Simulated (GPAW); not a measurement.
Runs of GPAW 26.7.0 on GeSe2. The structure is tetragonal, space group I-42d (No. 122). Conventional cell: a = 5.937 Å, b = 5.937 Å, c = 9.571 Å, α = 90.00°, β = 90.00°, γ = 90.00°. Se (site symmetry 2) has 2 Ge at 2.37 Å as nearest neighbours. Ge (site symmetry -4) has 4 Se at 2.37 Å as nearest neighbours. The cell comes from a database or a generator and needn't be the stable form of this composition.

```csv
task,level,potentials or basis,k mesh,band path,band points,gap on the mesh (eV),pressure (GPa),largest force (eV/Å)
band structure,PBEsol,"PAW data sets generated in the run's folder for this functional, pw",5 × 5 × 5,"GXYSGZS1NPY1Z,XP",60,1.66,-0.1,0.14
band structure,PBE,"GPAW PAW data sets (gpaw-data 1.2.1), pw",5 × 5 × 5,"GXYSGZS1NPY1Z,XP",60,1.72,2.2,0.32
single point,PBE,"GPAW PAW data sets (gpaw-data 1.2.1), pw",6 × 6 × 6,-,-,(b),2.2,0.32
band structure,LDA,"the program's PAW data sets (release 1.2.1) made for this functional, pw",5 × 5 × 5,"GXYSGZS1NPY1Z,XP",60,1.58,(a),0.01
```

Alike in all rows: no spin polarisation; cell as given; cutoff (eV) 600; smearing fermi-dirac 0.05 eV.

Task: Estimate the missing entries.

Result: (a) -1.7; (b) 1.67.

A k mesh can miss the band edges, and the runs leave out spin-orbit coupling on Ge, Se.

Wall-clock times with 6 atoms in the input: PBE single point, 2.2 min; PBEsol band structure, 4.1 min; PBE band structure, 4.7 min; LDA band structure, 5.4 min. They ran on one thread of Intel Xeon at 2.7 GHz. The times give a sense of scale, and aren't a controlled comparison. The hosts were shared, so the times are rough.
